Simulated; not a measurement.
# What a change of settings does to a run on CsCl

The cell is COD entry 9008620, as deposited and not checked against the literature; nothing was relaxed.

First run: DFT, PBEsol, all-electron LAPW, scalar-relativistic.

Command: `dft run input.yaml --threads 1 --pin off --max-ram 2048MiB --backend cpu --events-out ev --progress --plain --runs-dir out` The run took 7.2 s on 1 thread of Arm Neoverse V1 (shared host), peak memory 0.24 GiB.

```yaml
crystal:
  lattice:
    - [0.0, 3.51, 3.51]
    - [3.51, 0.0, 3.51]
    - [3.51, 3.51, 0.0]
  atoms:
    - { symbol: Cs, position: [0.0, 0.0, 0.0] }
    - { symbol: Cl, position: [0.5, 0.5, 0.5] }
kpoints:
  mp_grid: { grid: [6, 6, 6] }
  band_path:
    path:
      - [0.0, 0.0, 0.0]
      - [0.5, 0.0, 0.5]
      - [0.625, 0.25, 0.625]
      - [0.375, 0.375, 0.75]
      - [0.0, 0.0, 0.0]
      - [0.5, 0.5, 0.5]
      - [0.5, 0.25, 0.75]
      - [0.5, 0.0, 0.5]
    npoints: 5
scf:
  occupations: { method: fermi_dirac, width: 0.02 }
hamiltonian:
  xc: pbesol
  pseudopotentials: { kind: all_electron, lapw: { basis_error: 0.0005 } }
output:
  forces: true
  stress: true
  eigenvalues: true
```

Result: converged; pressure -0.67 GPa; gap on the k mesh 4.77 eV; 7 SCF iterations.

Spin–orbit coupling is left out, though it moves levels of the heavy atoms by tenths of an eV or more.

The input is then changed:

```diff
@@ -23,6 +23,7 @@
   occupations: { method: fermi_dirac, width: 0.02 }
 hamiltonian:
-  xc: pbesol
+  xc: rpbe
   pseudopotentials: { kind: all_electron, lapw: { basis_error: 0.0005 } }
+  dispersion: d4
 output:
   forces: true
```

Problem. Predict the outcome of the changed run.

Solution. It converged; pressure 0.84 GPa; gap on the k mesh 5.22 eV; 7 SCF iterations.
